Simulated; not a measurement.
A relaxation computed with an electronic-structure code, from input to last step.

```yaml
crystal:
  lattice:
    - [2.8981650967, 0.0, 0.0]
    - [0.0, 2.8981650967, 0.0]
    - [0.0, 0.0, 3.2440570735]
  atoms:
    - { symbol: Ta, position: [0.5, 0.5, 0.5] }
    - { symbol: Ru, position: [0.0, 0.0, 0.0] }
basis:
  ecutwfc: 420
kpoints:
  mp_grid: { grid: [14, 14, 12] }
hamiltonian:
  xc: pbesol
scf:
  occupations: { method: gaussian, width: 0.1 }
output:
  forces: true
  stress: true
  eigenvalues: true
relax:
  adjacent_minimum: "off"
  f_tol: 0.01
  max_steps: 30
  cell: { stress_tol: 0.1, fix: [volume] }
```

```bash
dft run input.yaml --threads 1 --pin off --max-ram 2560MiB --backend cpu --events-out ev --progress --plain --runs-dir out
```

The calculation used DFT PBEsol, scalar-relativistic, plane waves, PAW.

The volume is held at 0.88 times that of the relaxed cell.

Of 4 frames 3 are shown, positions in Å and forces in eV/Å; the SCF threshold varies from step to step. Steps run on the plane waves of an earlier cell, with a Pulay correction in the pressure. The basis is chosen afresh for the last frame, the zero of the energies, and at times for earlier ones too; energy and pressure step there, also at an unchanged geometry. The mark taken_back stands on steps that the optimiser undid.

```xyz
2
Lattice="2.8982 0.0000 0.0000 0.0000 2.8982 0.0000 0.0000 0.0000 3.2441" Properties=species:S:1:pos:R:3:forces:R:3 pbc="T T T" step=1 free_energy_over_end_meV_per_atom=0.01 pressure_GPa=46.12
Ta    1.4491    1.4491    1.6220    0.0000    0.0000    0.0000
Ru    0.0000    0.0000    0.0000    0.0000    0.0000    0.0000
2
Lattice="2.9003 0.0000 0.0000 0.0000 2.9003 0.0000 0.0000 0.0000 3.2392" Properties=species:S:1:pos:R:3:forces:R:3 pbc="T T T" step=2 free_energy_over_end_meV_per_atom=0.01 pressure_GPa=46.11 taken_back
Ta    1.4502    1.4502    1.6196    0.0000    0.0000    0.0000
Ru    0.0000    0.0000    0.0000    0.0000    0.0000    0.0000
2
Lattice="2.8992 0.0000 0.0000 0.0000 2.8992 0.0000 0.0000 0.0000 3.2417" Properties=species:S:1:pos:R:3:forces:R:3 pbc="T T T" step=4 free_energy_over_end_meV_per_atom=0.00 pressure_GPa=46.11
Ta    1.4496    1.4496    1.6208    0.0000    0.0000    0.0000
Ru    0.0000    0.0000    0.0000    0.0000    0.0000    0.0000
```

Time: 28 s on 1 thread of Arm Neoverse V2, on a shared host, peak memory 0.41 GiB.

Spin–orbit coupling is left out, which can shift energies with elements as heavy as these.